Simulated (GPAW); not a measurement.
Input of a GPAW 26.7.0 run:

run.py

```python
from ase.calculators.mixing import SumCalculator
from ase.eos import EquationOfState
from ase.io import Trajectory
from ase.spacegroup import crystal
from ase.units import GPa
from dftd3.ase import DFTD3
from gpaw import GPAW, PW

# Cr 2a
atoms = crystal(['Cr'],
                basis=[[0.0, 0.0, 0.0]],
                spacegroup=229, setting=1,  # Im-3m
                cellpar=[2.96889936, 2.96889936, 2.96889936, 90.0, 90.0, 90.0],
                primitive_cell=True)
atoms.set_initial_magnetic_moments([3.0])

traj = Trajectory('eos.traj', 'w')
volumes, energies = [], []
for x in [0.94, 0.96, 0.98, 1.0, 1.02, 1.04, 1.06]:
    a = atoms.copy()
    a.set_cell(atoms.cell * x**(1 / 3), scale_atoms=True)
    calc = GPAW(mode=PW(600),
                xc='PBE',
                kpts={'size': (10, 10, 10), 'gamma': True},
                occupations={'name': 'fermi-dirac', 'width': 0.05},
                nbands=11,
                convergence={'density': 1e-05, 'energy': 1e-05},
                maxiter=150,
                txt=f'eos-{x:.2f}.txt')
    a.calc = SumCalculator([calc, DFTD3(method='pbe', damping='d3bj')])
    energies.append(a.get_potential_energy())
    volumes.append(a.get_volume())
    p = -a.get_stress()[:3].mean() / GPa
    calc.write(f'eos-{x:.2f}.gpw')
    traj.write(a)
    print(f'{x:.2f} {volumes[-1]:10.4f} A^3 {energies[-1]:14.6f} eV {p:9.3f} GPa', flush=True)

v0, e0, B = EquationOfState(volumes, energies, eos='birchmurnaghan').fit()
print(f'V0 = {v0:.4f} A^3, E0 = {e0:.6f} eV, B0 = {B / GPa:.2f} GPa')
```

Potentials or basis: GPAW PAW data sets (gpaw-data 1.2.1), pw.

Command:

```sh
$ OMP_NUM_THREADS=1 python run.py
```

(1) What does it give for the equilibrium volume?

(2) What does it give for the bulk modulus?

Answers

(1) 11.22 Å³/atom (rough: see the caveat).

(2) 276 GPa (rough).

Caveat: the minimum lies near or beyond the end of the volumes run.

Run time: the PBE+D3(BJ) equation of state behind this took 69 s of wall time on one thread of Intel Xeon Platinum 8488C (Sapphire Rapids). The host was shared, so the time is rough.
